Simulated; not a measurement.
Permittivity against band gap in insulators

Plane-wave DFT, PBEsol, scalar-relativistic PAW potentials, cutoff 420 eV, no spin-orbit coupling; no spin polarisation. Relaxed crystals; ε∞, Born charges and zone-centre modes by linear response, the static permittivity ε0 as ε∞ plus the sum over polar modes (harmonic, 0 K, means of the diagonal; stability checked at Γ only), gaps on the k mesh. A strong mode gives over 5 % of ε0 − ε∞.

```csv
crystal,k mesh,gap (eV),ε∞,largest Born charge (e),lowest strong polar mode (cm⁻¹),ε0
ZrO₂ (Fm-3m),8×8×8,3.33,5.85,5.74,246,40.7
YOF (R-3m),6×6×6,4.96,3.48,3.69,227,13.0
HfO₂ (P2_1/c),6×6×6,3.97,4.95,5.15,227,18.2
AlN (P6_3mc),12×12×6,4.09,4.57,2.58,605,8.7
```

The lattice part ε0 − ε∞ is a sum over polar modes of terms that go as (mode charge)²/(Mω² V), with M the moving mass and V the cell volume. Mω² is the mode's spring constant, so weak springs, large Born charges and dense packing raise it. It is largest in ZrO₂ (Fm-3m) (34.9), although HfO₂ (P2_1/c) has the lowest strong polar mode: the modes near it give only 26 % of that crystal's lattice part, and charges and cell volume count as much as frequency.

How thick may each film be at an equivalent oxide thickness of 1 nm, and which holds back direct tunnelling best?

A film of permittivity κ = ε0 and thickness t has the capacitance of SiO₂ (κ = 3.9) of thickness t × 3.9/κ, so t = κ/3.9 nm: ZrO₂ (Fm-3m) 10.4 nm, YOF (R-3m) 3.3 nm, HfO₂ (P2_1/c) 4.7 nm, AlN (P6_3mc) 2.2 nm. The tunnelling current falls as exp(−2t√(2m*Φ)/ħ), so at fixed capacitance the exponent goes as κ√(m*Φ). Band offsets and tunnelling masses weren't computed; with a barrier in proportion to the gap and equal masses the measure is κ√E_g: ZrO₂ (Fm-3m) 74, HfO₂ (P2_1/c) 36, YOF (R-3m) 29, AlN (P6_3mc) 18. By it ZrO₂ (Fm-3m) leads, with the highest κ too. A real choice also needs offsets of over 1 eV to both bands of the channel, stability against it, and few traps; Kohn–Sham gaps are too small and ε∞ somewhat too large, and films are often amorphous or of another phase. Values over 25 (ZrO₂ (Fm-3m)) rest on soft modes, whose harmonic frequency hangs on volume and functional, and can be off by tens of per cent or more; films over some 5 nm leak through traps and over the barrier rather than by direct tunnelling, and let the drain field fringe into a short channel. Cubic ZrO₂ and HfO₂ are high-temperature phases, unstable at the zone boundary at 0 K; the monoclinic phase has about half the permittivity.

Cost: about 110 core-minutes for the runs cited, on Arm Neoverse V1, Arm Neoverse V2 (shared hosts).